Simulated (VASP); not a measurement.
# GaSe in VASP: the effect of functional

The system is GaSe.

```
Se Ga
1.0
     3.74200    0.00000    0.00000
    -1.87100    3.24067    0.00000
     0.00000    0.00000   15.91900
Se Ga
4 4
Direct
  0.66667 0.33333 0.40000
  0.33333 0.66667 0.90000
  0.66667 0.33333 0.10000
  0.33333 0.66667 0.60000
  0.66667 0.33333 0.82300
  0.33333 0.66667 0.32300
  0.66667 0.33333 0.67700
  0.33333 0.66667 0.17700
```

Alike in all runs:

```yaml
Program: VASP 6.6.1
Task: band structure
Potentials_or_basis: VASP PAW PBE potentials, release 64 (Se, Ga_d)
Cutoff: 520 eV
k_mesh: 6 × 6 × 2
Occupations: fermi-dirac, width 0.05 eV
Spin: no spin polarisation
```

```csv
functional,gap on the mesh (eV),pressure (GPa),largest force (eV/Å)
PBEsol,1.10,0.2,1.22
RPBE,1.34,5.1,1.25
revPBE,1.31,4.6,1.24
BLYP,?,?,?
```

**Question.** What does the run with functional BLYP give?

**Answer.** gap on the mesh 1.17 eV; pressure 6.6 GPa; largest force 1.21 eV/Å.

Caveats: the PAW data sets were made with another functional, which shifts forces and pressure a little; this functional lacks dispersion, which binds the layers, so the pressure and a relaxed spacing across them are unreliable.

Runs at the PBE level aren't shown here.

Wall-clock times with 8 atoms in the input: RPBE band structure, 11 min; PBEsol band structure, 12 min; BLYP band structure, 13 min; revPBE band structure, 13 min. They ran on one MPI rank of AMD EPYC 9R45 (Zen 5). Launch command: `mpirun -np 1 vasp_std > vasp.out`. Each time covers all that its run computed. The hosts were shared, so the times are rough.
